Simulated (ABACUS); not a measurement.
# NiTe2 (Melonite) (P-3m1) in ABACUS: further runs

Runs on NiTe2 (Melonite). Level: PBE. Tasks: equation of state.

Program: ABACUS 3.10.1. These are calculated values, not measurements. Logs are shortened: lines on timing, memory, paths and dates and some standing lists are left out, and cuts for length are marked.

### 1 Starting point

The structure is trigonal, space group P-3m1 (No. 164). The conventional cell has a = 3.861 Å, b = 3.861 Å, c = 5.297 Å, α = 90.00°, β = 90.00°, γ = 120.00°. Te (site symmetry 3m) has 3 Ni at 2.59 Å as nearest neighbours. Around Ni (site symmetry -3m) lie 6 Te at 2.59 Å.

### 2 Equation of state, PBE, collinear spin, ferromagnetic start, 21.43 Å³/atom (volume scaled by 0.94)

INPUT

```
INPUT_PARAMETERS
suffix              NiTe2
calculation         scf
basis_type          lcao
pseudo_dir          ./
orbital_dir         ./
symmetry            1
dft_functional      pbe
ecutwfc             100
pseudo_rcut         10
nspin               2
nbands              31
ks_solver           genelpa
smearing_method     fd
smearing_sigma      0.00367493
scf_thr             1e-07
scf_nmax            100
mixing_type         broyden
mixing_beta         0.4
cal_force           1
cal_stress          1
out_mul             1
```

STRU

```
ATOMIC_SPECIES
Te 127.6000 Te.upf
Ni 58.6934 Ni.upf

NUMERICAL_ORBITAL
Te_confined-atom_8au_2s2p2d.orb
Ni_confined-atom_7au_3s2p2d1f.orb

LATTICE_CONSTANT
1.8897261246

LATTICE_VECTORS
3.7821819658 0.0000000000 0.0000000000
-1.8910909829 3.2754656641 0.0000000000
0.0000000000 0.0000000000 5.1888676179

ATOMIC_POSITIONS
Direct

Te
0.0
2
0.6666666667 0.3333333333 0.7500000000 1 1 1 mag 0
0.3333333333 0.6666666667 0.2500000000 1 1 1 mag 0

Ni
0.0
1
0.0000000000 0.0000000000 0.0000000000 1 1 1 mag 1
```

KPT

```
K_POINTS
0
Gamma
8 8 5 0 0 0
```

Potentials or basis: PseudoDojo NC SR 0.4.1 PBE standard, DZP LCAO (the cutoffs set its grid).

Started as:

```sh
OMP_NUM_THREADS=1 mpirun -np 4 abacus > log
```

running log:

```text
ABACUS v3.10.1

               Atomic-orbital Based Ab-initio Computation at UStc

 ------------------------------------------------------------------------------------

 READING GENERAL INFORMATION
                           global_out_dir = OUT.NiTe2/
                           global_in_card = INPUT
                               pseudo_dir = ./
                              orbital_dir = ./
                                    DSIZE = 4
                                    GSIZE = 1

 READING UNITCELL INFORMATION
                                    ntype = 2
                  lattice constant (Bohr) = 1.88973
              lattice constant (Angstrom) = 1

 READING ATOM TYPE 1
                               atom label = Te
                      L=0, number of zeta = 2
                      L=1, number of zeta = 2
                      L=2, number of zeta = 2
             number of atom for this type = 2
               magnetization of element 1 = 0

 READING ATOM TYPE 2
                               atom label = Ni
                      L=0, number of zeta = 3
                      L=1, number of zeta = 2
                      L=2, number of zeta = 2
                      L=3, number of zeta = 1
             number of atom for this type = 1
               magnetization of element 2 = 1

                        TOTAL ATOM NUMBER = 3
DIRECT COORDINATES
    atom                   x                   y                   z     mag                  vx                  vy                  vz
taud_Te1            0.6666666667        0.3333333333        0.7500000000  0.0000        0.0000000000        0.0000000000        0.0000000000
taud_Te2            0.3333333333        0.6666666667        0.2500000000  0.0000        0.0000000000        0.0000000000        0.0000000000
taud_Ni1            0.0000000000        0.0000000000        0.0000000000  1.0000        0.0000000000        0.0000000000        0.0000000000

                          Volume (Bohr^3) = 433.795
                             Volume (A^3) = 64.2817

 Lattice vectors: (Cartesian coordinate: in unit of a_0)
             +3.78218                  +0                  +0
             -1.89109            +3.27547                  +0
                   +0                  +0            +5.18887
 Reciprocal vectors: (Cartesian coordinate: in unit of 2 pi/a_0)
            +0.264398            +0.15265                  -0
                   -0             +0.3053                  -0
                   +0                  -0            +0.19272
 The esolver type has been set to : ksdft_lcao

                PAO radial cut off (Bohr) = 10

 Read in pseudopotential file is Te.upf
                     pseudopotential type = NC
          exchange-correlation functional = PBE
                 nonlocal core correction = 1
                        valence electrons = 16
                                     lmax = 2
                           number of zeta = 3
                     number of projectors = 6
                           L of projector = 0
[... 5 lines left out ...]
                PAO radial cut off (Bohr) = 10

 Read in pseudopotential file is Ni.upf
                     pseudopotential type = NC
          exchange-correlation functional = PBE
                 nonlocal core correction = 1
                        valence electrons = 18
                                     lmax = 2
                           number of zeta = 4
                     number of projectors = 6
                           L of projector = 0
                           L of projector = 0
                           L of projector = 1
                           L of projector = 1
                           L of projector = 2
                           L of projector = 2
     initial pseudo atomic orbital number = 28
 The readin total magnetization is 1

 SETUP THE ELECTRONS NUMBER
            electron number of element Te = 16
      total electron number of element Te = 32
            electron number of element Ni = 18
      total electron number of element Ni = 18
            AUTOSET number of electrons:  = 50
                           occupied bands = 25
                                   NLOCAL = 62
                                   NBANDS = 31
                                   NBANDS = 31
                                   NLOCAL = 62

%%%%%%%%%%%%%%%%%%%%%%%%%%%%%%%%%%%%%%%%%%%%%%%%%%%%%%%%%%%%%%%%%%%%%%%%%%%%%%%%%%%%%%%%%%%%%%%%%%%%%%%%%%
 Warning: the number of valence electrons in pseudopotential > 6 for Te: [Kr] 4d10 5s2 5p4
 Warning: the number of valence electrons in pseudopotential > 10 for Ni: [Ar] 3d8 4s2
 Pseudopotentials with additional electrons can yield (more) accurate outcomes, but may be less efficient.
 If you're confident that your chosen pseudopotential is appropriate, you can safely ignore this warning.
%%%%%%%%%%%%%%%%%%%%%%%%%%%%%%%%%%%%%%%%%%%%%%%%%%%%%%%%%%%%%%%%%%%%%%%%%%%%%%%%%%%%%%%%%%%%%%%%%%%%%%%%%%
[... 94 lines left out ...]
                       right hand lattice = 1
                        ROTATION MATRICES = 24
                               nkstot_ibz = 40
K-POINTS REDUCTION ACCORDING TO SYMMETRY
     IBZ    DIRECT_X    DIRECT_Y    DIRECT_Z  WEIGHT  ibz2bz
       1  0.00000000  0.00000000  0.00000000  0.0031       0
       2 -0.12500000  0.12500000  0.00000000  0.0187       1
       3 -0.25000000  0.25000000  0.00000000  0.0187       2
       4 -0.37500000  0.37500000  0.00000000  0.0187       3
       5  0.50000000  0.50000000  0.00000000  0.0094       4
       6 -0.12500000  0.25000000  0.00000000  0.0187       9
[... 22 lines left out ...]
      29 -0.37500000  0.37500000  0.40000000  0.0187     131
      30  0.50000000  0.50000000  0.40000000  0.0187     132
[... 10 further k points ...]

                               nkstot now = 40
[... K-POINTS DIRECT COORDINATES: 40 rows ...]

           k-point number in this process = 40
       minimum distributed K point number = 40
[... stars of the k points ...]
                             nks(nspin=2) = 80
                          nkstot(nspin=2) = 80

[... K-POINTS CARTESIAN COORDINATES: 80 rows ...]

[... K-POINTS DIRECT COORDINATES: 80 rows ...]

 SETUP PLANE WAVES FOR WAVE FUNCTIONS
     energy cutoff for wavefunc (unit:Ry) = 100
              fft grid for wave functions = [ 45, 45, 64 ]
                    number of plane waves = 9539
                         number of sticks = 421

 PARALLEL PW FOR WAVE FUNCTIONS
     PROC   COLUMNS(POT)             PW
        1            105           2383
        2            105           2383
        3            105           2383
        4            106           2390
 --------------- sum -------------------
        4            421           9539

 SET NONLOCAL PSEUDOPOTENTIAL PROJECTORS
 SET NONLOCAL PSEUDOPOTENTIAL PROJECTORS
 max number of nonlocal projetors among all species is 6

 -------------------------------------------
 SELF-CONSISTENT
 -------------------------------------------

 SETUP SEARCHING RADIUS FOR PROGRAM TO SEARCH ADJACENT ATOMS
                  longest orb rcut (Bohr) = 8
   longest nonlocal projector rcut (Bohr) = 2.3
                     search radius (Bohr) = 20.6
              searching radius is (Bohr)) = 20.6
         searching radius unit is (Bohr)) = 1.89
                         PeriodicBoundary = 1
                        Radius(unit:lat0) = 10.9
                                   glayer = [ 5, 5, 4 ]
                             glayer_minus = [ 4, 4, 3 ]

Find the coordinate range of the input atom(unit:lat0).
                                  min_tau = [ -22.7, -13.1, -15.6 ]
                                  max_tau = [ 24.6, 15.3, 19.5 ]
                                BoxNumber = [ 9, 9, 7 ]

 SETUP EXTENDED REAL SPACE GRID FOR GRID INTEGRATION
                          real space grid = [ 45, 45, 64 ]
                 big cell numbers in grid = [ 9, 9, 16 ]
             meshcell numbers in big cell = [ 5, 5, 4 ]
                        extended fft grid = [ 12, 12, 14 ]
                dimension of extened grid = [ 34, 34, 45 ]
                            UnitCellTotal = 75
              Atom number in sub-FFT-grid = 3
    Local orbitals number in sub-FFT-grid = 62
                                ParaV.nnr = 48279
                                 init_chg = atomic

 LCAO ALGORITHM --------------- ION=   1  ELEC=   1--------------------------------
          total magnetism (Bohr mag/cell) = 0.106748
       absolute magnetism (Bohr mag/cell) = 0.139062
                        nelec for spin up = 25.0534
                      nelec for spin down = 24.9466
[... 241 lines left out ...]
 Density error is 3.6113982623e-08
----------------------------------------------------------
     Energy           Rydberg                 eV
----------------------------------------------------------
 E_KohnSham     -755.0153598479      -10272.5109714518
 E_KS(sigma->0) -755.0146539564      -10272.5013673047
 E_Harris       -755.0153617680      -10272.5109975765
 E_band         -55.1043480179       -749.7331176185
 E_one_elec     -417.8909775891      -5685.6984380015
 E_Hartree      233.8731865215       3182.0079461087
 E_xc           -141.6332094339      -1927.0186743290
 E_Ewald        -429.3629475633      -5841.7825969358
 E_entropy(-TS) -0.0014117831        -0.0192082942
 E_descf        0.0000000000         0.0000000000
 E_exx          0.0000000000         0.0000000000
 E_Fermi        1.0154979612         13.8165585799
----------------------------------------------------------

 charge density convergence is achieved
 final etot is -10272.510971 eV
 EFERMI = 13.81655858 eV

 STATE ENERGY(eV) AND OCCUPATIONS    NSPIN == 2
SPIN UP :
 1/40 kpoint (Cartesian) = 0.0000 0.0000 0.0000 (1825 pws)
       1       -89.7542     0.00312500
       2       -50.1675     0.00312500
       3       -50.1675     0.00312500
       4       -50.1319     0.00312500
       5       -23.6155     0.00312500
       6       -23.6155     0.00312500
[... 188 lines left out ...]
      30        20.9731    1.29534e-64
      31        21.7317    3.33103e-71

[... levels at 74 further k points ...]

-------------------------------------------------
 Total Magnetism (uB)
-------------------------------------------------
                        Te1        -0.0000000166
                        Te2        -0.0000000166
                        Ni1        -0.0000000643
-------------------------------------------------

 correction force for each atom along direction 1 is -1.07523e-14
 correction force for each atom along direction 2 is -7.91823e-15
 correction force for each atom along direction 3 is 3.39903e-14
------------------------------------------------------------------------------------------
 TOTAL-FORCE (eV/Angstrom)
------------------------------------------------------------------------------------------
                       Te1         0.0000000000         0.0000000000        -0.8031728367
                       Te2         0.0000000000         0.0000000000         0.8031728367
                       Ni1         0.0000000000         0.0000000000         0.0000000000
------------------------------------------------------------------------------------------

----------------------------------------------------------------
 TOTAL-STRESS (KBAR)
----------------------------------------------------------------
       111.1009454037        -0.0000000000        -0.0000000000
         0.0000000000       111.1009454049        -0.0000000000
         0.0000000000         0.0000000000        88.2974237073
----------------------------------------------------------------
 TOTAL-PRESSURE: 103.499772 KBAR

 --------------------------------------------
 !FINAL_ETOT_IS -10272.5109714517620887 eV
 --------------------------------------------
```

Run time: 25 s. Hardware: 4 MPI ranks of AMD EPYC 7B13 (Zen 3), shared host; peak memory 0.56 GiB.

Results:

| Item | Value |
| --- | --- |
| Free energy | -10272.5110 eV |
| Pressure | 10.3 GPa |
| Largest force | 0.803 eV/Å |
| Band gap on the k mesh | none (metal or under the smearing width) |
| Net moment | 0.00 μB per cell |
| Absolute moment | 0.00 μB per cell |
| Mulliken charges | Te +0.04; Ni -0.09 e |

Caveat: the atomic orbitals were generated for these runs and aren't a published set; Mulliken charges move with the basis; the basis of atomic orbitals isn't converged, which shifts pressures, moduli and gaps.

(Continued in part 2 of 2.)
